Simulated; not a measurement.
Runs of the program on TaF3. Symmetry: Pm-3m, No. 221, cubic system. Conventional cell: a = 3.901 Å, b = 3.901 Å, c = 3.901 Å, α = 90.00°, β = 90.00°, γ = 90.00°. Ta (site symmetry m-3m) has 6 F at 1.95 Å as nearest neighbours. F (site symmetry 4/mmm) has 2 Ta at 1.95 Å as nearest neighbours.

```csv
task,level,potentials or basis,cell,cutoff (eV),gap on the mesh (eV),pressure (GPa),relaxed volume (Å³/atom)
single point,PBE,PseudoDojo standard (PBE files),as given,1143,none,24.7,-
single point,PBE,PseudoDojo stringent (PBE files),as given,1796,none,(b),-
relaxation of cell and atoms,PBE+D3(BJ)-ATM,built-in PAW,relaxed,420,none,0.0,17.39
relaxation of cell and atoms,PBE+D4,built-in PAW,relaxed,420,none,0.0,17.42
single point,PBE,built-in PAW earlier set,as given,1300,none,25.7,-
relaxation of cell and atoms,PBE,built-in PAW,relaxed,420,none,0.0,(a)
single point,PBE,built-in PAW earlier set,as given,1050,none,25.7,-
single point,PBE,JTH PAW,as given,1500,none,25.5,-
```

Alike in all rows: no spin polarisation; k mesh 7 × 7 × 7; smearing fermi-dirac 0.05 eV.

Problem. Fill in the values left out.

Solution. (a) 17.55; (b) 25.0.

Caveats: the volume moved by over 15 % (some runs); the plane-wave basis is chosen anew once the cell has moved, so the energies of steps on either side of that aren't comparable (some runs); pairwise dispersion overbinds metals, which lowers pressure and volume (some runs).

A k mesh can miss the band edges, and the runs leave out spin-orbit coupling on Ta.

A gap of «none» marks a metal or a gap under the smearing width.

The runs don't all hold the same shells in valence.

Run times: 8 timed runs behind this (inputs of 4 atoms) took 4.3 to 14 s of wall time each (median 8.8 s), on 2 threads of Arm Neoverse V1. Among them: PBE single point (5 runs), 4.3 to 9.8 s each; PBE cell relaxation, 13 s; PBE+D4 cell relaxation, 14 s. Launch command: `dft run input.yaml --threads 2 --pin off --max-ram 5632MiB --backend cpu --events-out ev --progress --plain --runs-dir out`. The times give a sense of scale, and aren't a controlled comparison. The hosts were shared, and the program was a development build.
